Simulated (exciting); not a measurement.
# MnRh (Pm-3m) in exciting: reference runs

How does MnRh come out in PBEsol? The cell is run as given.

Program: exciting sodium. These are calculated values, not measurements. Logs are shortened: lines on timing, memory, paths and dates and some standing lists are left out, and cuts for length are marked.

### Step 1. The crystal as given

It takes space group Pm-3m (No. 221, cubic). Conventional cell: a = 3.044 Å, b = 3.044 Å, c = 3.044 Å, α = 90.00°, β = 90.00°, γ = 90.00°. Around Rh (site symmetry m-3m) lie 8 Mn at 2.64 Å. Mn (site symmetry m-3m) is surrounded by 8 Rh at 2.64 Å.

### Step 2. Single point, PBEsol, collinear spin, ferromagnetic start

The input, input.xml:

```xml
<input>
  <title>MnRh</title>
  <structure speciespath="./" tshift="false">
    <crystal scale="1">
      <basevect>5.752326323361 0.000000000000 0.000000000000</basevect>
      <basevect>0.000000000000 5.752326323361 0.000000000000</basevect>
      <basevect>0.000000000000 0.000000000000 5.752326323361</basevect>
    </crystal>
    <species speciesfile="Rh.xml" rmt="2.3">
      <atom coord="0.500000000000 0.500000000000 0.500000000000" bfcmt="0 0 -8"/>
    </species>
    <species speciesfile="Mn.xml" rmt="2">
      <atom coord="0.000000000000 0.000000000000 0.000000000000" bfcmt="0 0 -8"/>
    </species>
  </structure>
  <groundstate do="fromscratch" ngridk="9 9 9" rgkmax="9" gmaxvr="14" lmaxapw="10" lmaxmat="10" lmaxvr="8" xctype="GGA_PBE_SOL" stype="Fermi Dirac" swidth="0.00183747" nempty="28" ValenceRelativity="iora*" epsengy="1e-05" epspot="1e-05" maxscl="90" tforce="true" outputlevel="normal">
    <spin reducebf="0.5"/>
  </groundstate>
</input>
```

Potentials or basis: all-electron LAPW+lo, shipped species files, valence relativity iora*.

Started as:

```sh
$ OMP_NUM_THREADS=1 exciting_smp
```

INFO.OUT:

```text
================================================================================
EXCITING SODIUM started
[... 10 lines left out ...]

 Lattice vectors (cartesian) :
      5.7523263234      0.0000000000      0.0000000000
      0.0000000000      5.7523263234      0.0000000000
      0.0000000000      0.0000000000      5.7523263234

 Reciprocal lattice vectors (cartesian) :
      1.0922859647      0.0000000000      0.0000000000
      0.0000000000      1.0922859647      0.0000000000
      0.0000000000      0.0000000000      1.0922859647

 Unit cell volume                           :     190.3402105642
 Brillouin zone volume                      :       1.3031939636

 Species :    1 (Rh)
     parameters loaded from                 :    Rh.xml
     name                                   :    rhodium
     nuclear charge                         :     -45.00000000
     electronic charge                      :      45.00000000
     atomic mass                            :  187585.25100000
     muffin-tin radius                      :       2.30000000
     # of radial points in muffin-tin       :     400

     atomic positions (lattice) :
       1 :   0.50000000  0.50000000  0.50000000

     magnetic fields (cartesian) :
       1 :   0.00000000  0.00000000 -8.00000000

 Species :    2 (Mn)
     parameters loaded from                 :    Mn.xml
     name                                   :    manganese
     nuclear charge                         :     -25.00000000
     electronic charge                      :      25.00000000
     atomic mass                            :  100145.93690000
     muffin-tin radius                      :       2.00000000
     # of radial points in muffin-tin       :     350

     atomic positions (lattice) :
       1 :   0.00000000  0.00000000  0.00000000

     magnetic fields (cartesian) :
       1 :   0.00000000  0.00000000 -8.00000000

 Total number of atoms per unit cell        :       2

 Spin treatment                             :    spin-polarised
 Global magnetic field (cartesian) :        0.00000000   0.00000000   0.00000000
 collinear magnetisation in z-direction

 Number of Bravais lattice symmetries       :      48
 Number of crystal symmetries               :      48

 k-point grid                               :       9    9    9
 Total number of k-points                   :      35
 k-point set is reduced with crystal symmetries

 R^MT_min * |G+k|_max (rgkmax)              :       9.00000000
 Species with R^MT_min                      :       2 (Mn)
 Maximum |G+k| for APW functions            :       4.50000000
 Maximum |G| for potential and density      :      14.00000000

 G-vector grid sizes                        :      27    27    27
 Total number of G-vectors                  :    8829

 Maximum angular momentum used for
     APW functions                          :      10
     computing H and O matrix elements      :      10
     potential and density                  :       8
     inner part of muffin-tin               :       2

 Total nuclear charge                       :     -70.00000000
 Total electronic charge                    :      70.00000000
 Total core charge                          :      38.00000000
 Total valence charge                       :      32.00000000

 Number of empty states                     :      28
 Total number of valence states             :      90

 Maximum Hamiltonian size                   :     324
 Maximum number of plane-waves              :     298
 Total number of local-orbitals             :      26

 Exchange-correlation type                  :      22
[... 23 lines left out ...]
+ SCF iteration number :    1                                                  +
++++++++++++++++++++++++++++++++++++++++++++++++++++++++++++++++++++++++++++++++
 Total energy                               :     -5918.32574391
 _______________________________________________________________
 Fermi energy                               :         0.40215541
 Kinetic energy                             :      6170.09268926
 Coulomb energy                             :    -11901.10125932
 Exchange energy                            :      -183.30868856
 Correlation energy                         :        -4.00848530
 No external B-field energy in total energy

 DOS at Fermi energy (states/Ha/cell)       :        74.34182912

 Electron charges :
     core                                   :        38.00000000
     core leakage                           :         0.00000020
     valence                                :        32.00000000
     interstitial                           :         4.42122069
     charge in muffin-tin spheres :
                  atom     1    Rh          :        41.52655243
                  atom     2    Mn          :        24.05222688
     total charge in muffin-tins            :        65.57877931
     total charge                           :        70.00000000

 Moments :
     interstitial                           :         0.13889894
     moment in muffin-tin spheres :
                  atom     1    Rh          :         1.25401897
                  atom     2    Mn          :         1.77720619
     total moment in muffin-tins            :         3.03122516
     total moment                           :         3.17012410

++++++++++++++++++++++++++++++++++++++++++++++++++++++++++++++++++++++++++++++++
+ SCF iteration number :    2                                                  +
++++++++++++++++++++++++++++++++++++++++++++++++++++++++++++++++++++++++++++++++
 Total energy                               :     -5954.95900166
 _______________________________________________________________
 Fermi energy                               :         0.46404839
 Kinetic energy                             :      6140.17579744
 Coulomb energy                             :    -11907.83808345
 Exchange energy                            :      -183.27580467
 Correlation energy                         :        -4.02091099
 No external B-field energy in total energy
[... 825 lines left out ...]
++++++++++++++++++++++++++++++++++++++++++++++++++++++++++++++++++++++++++++++++
+ SCF iteration number :   24                                                  +
++++++++++++++++++++++++++++++++++++++++++++++++++++++++++++++++++++++++++++++++
 Total energy                               :     -5940.46749316
 _______________________________________________________________
 Fermi energy                               :         0.38563119
 Kinetic energy                             :      6156.44987312
 Coulomb energy                             :    -11909.15683362
 Exchange energy                            :      -183.75989743
 Correlation energy                         :        -4.00063523
 No external B-field energy in total energy

 DOS at Fermi energy (states/Ha/cell)       :        55.82734663

 Electron charges :
     core                                   :        38.00000000
     core leakage                           :         0.00000019
     valence                                :        32.00000000
     interstitial                           :         3.97857855
     charge in muffin-tin spheres :
                  atom     1    Rh          :        43.17639816
                  atom     2    Mn          :        22.84502329
     total charge in muffin-tins            :        66.02142145
     total charge                           :        70.00000000

 Moments :
     interstitial                           :         0.25772822
     moment in muffin-tin spheres :
                  atom     1    Rh          :         0.50293272
                  atom     2    Mn          :         3.32141734
     total moment in muffin-tins            :         3.82435006
     total moment                           :         4.08207828

 RMS change in effective potential (target) :  0.182849E-07  ( 0.100000E-04)
 Absolute change in total energy   (target) :  0.870808E-05  ( 0.100000E-04)
 Charge distance                   (target) :  0.142510E-07  ( 0.100000E-04)
 Abs. change in max-nonIBS-force   (target) :   0.00000      ( 0.500000E-04)

++++++++++++++++++++++++++++++++++++++++++++++++++++++++++++++++++++++++++++++++
| Convergency criteria checked for the last 2 iterations                       +
| Convergence targets achieved. Performing final SCF iteration                 +
++++++++++++++++++++++++++++++++++++++++++++++++++++++++++++++++++++++++++++++++
 Total energy                               :     -5940.46749057
 _______________________________________________________________
 Fermi energy                               :         0.38563119
 Kinetic energy                             :      6156.44987430
 Coulomb energy                             :    -11909.15683232
 Exchange energy                            :      -183.75989732
 Correlation energy                         :        -4.00063523
 No external B-field energy in total energy

 DOS at Fermi energy (states/Ha/cell)       :        55.82734407

 Electron charges :
     core                                   :        38.00000000
     core leakage                           :         0.00000019
     valence                                :        32.00000000
     interstitial                           :         3.97857863
     charge in muffin-tin spheres :
                  atom     1    Rh          :        43.17639814
                  atom     2    Mn          :        22.84502323
     total charge in muffin-tins            :        66.02142137
     total charge                           :        70.00000000

 Moments :
     interstitial                           :         0.25772817
     moment in muffin-tin spheres :
                  atom     1    Rh          :         0.50293280
                  atom     2    Mn          :         3.32141730
     total moment in muffin-tins            :         3.82435010
     total moment                           :         4.08207826

++++++++++++++++++++++++++++++++++++++++++++++++++++++++++++++++++++++++++++++++
+ Self-consistent loop stopped                                                 +
++++++++++++++++++++++++++++++++++++++++++++++++++++++++++++++++++++++++++++++++
 STATE.OUT is written

--------------------------------------------------------------------------------
- Writing atomic positions and forces                                          -
--------------------------------------------------------------------------------

 Atomic positions (lattice) :
 atom     1  Rh  :     0.50000000    0.50000000    0.50000000
 atom     2  Mn  :     0.00000000    0.00000000    0.00000000

 Total atomic forces including IBS (cartesian) :
 atom     1  Rh  :     0.00000000   -0.00000000    0.00000000
 atom     2  Mn  :     0.00000000    0.00000000    0.00000000

 Atomic force components including IBS (cartesian) :
 atom     1  Rh  :     0.00000000   -0.00000000    0.00000000   HF force
                 :    -0.00000000   -0.00000000    0.00000000   core correction
                 :    -0.00000000    0.00000000    0.00000000   IBS correction
 atom     2  Mn  :    -0.00000000    0.00000000   -0.00000000   HF force
                 :     0.00000000    0.00000000    0.00000000   core correction
                 :     0.00000000    0.00000000    0.00000000   IBS correction

********************************************************************************
[... 7 lines left out ...]
| EXCITING SODIUM stopped                                                      =
================================================================================
```

Wall time 3.2 min (1 thread of Arm Neoverse V2, shared host); peak memory 0.16 GiB.

What came out:

```
Free energy                                       : -161648.3717 eV
Band gap on the k mesh                            : none (metal or under the smearing width)
Net moment                                        : 4.08 μB per cell
Site moments                                      : Rh +0.50; Mn +3.32 μB
All electrons inside the program's atomic spheres : Rh 43.18; Mn 22.85 (radii Rh 2.3, Mn 2.0 bohr)
```

Levels at points of the mesh, in eV from the Fermi level:
Spin up:
```
           k point  band 16  band 17  band 18  band 19  band 20  band 21
(0.00, 0.00, 0.00)    -1.08     0.28     0.28     0.28     8.48     8.48
```
Spin down:
```
           k point  band 11  band 12  band 13  band 14  band 15  band 16  band 17  band 18
(0.00, 0.00, 0.00)    -4.20    -1.43    -1.43    -1.43     1.60     1.60     2.55     2.55
```

Caveat: the log's total energy holds no entropy term; the free energy is that total less TS from the occupations.
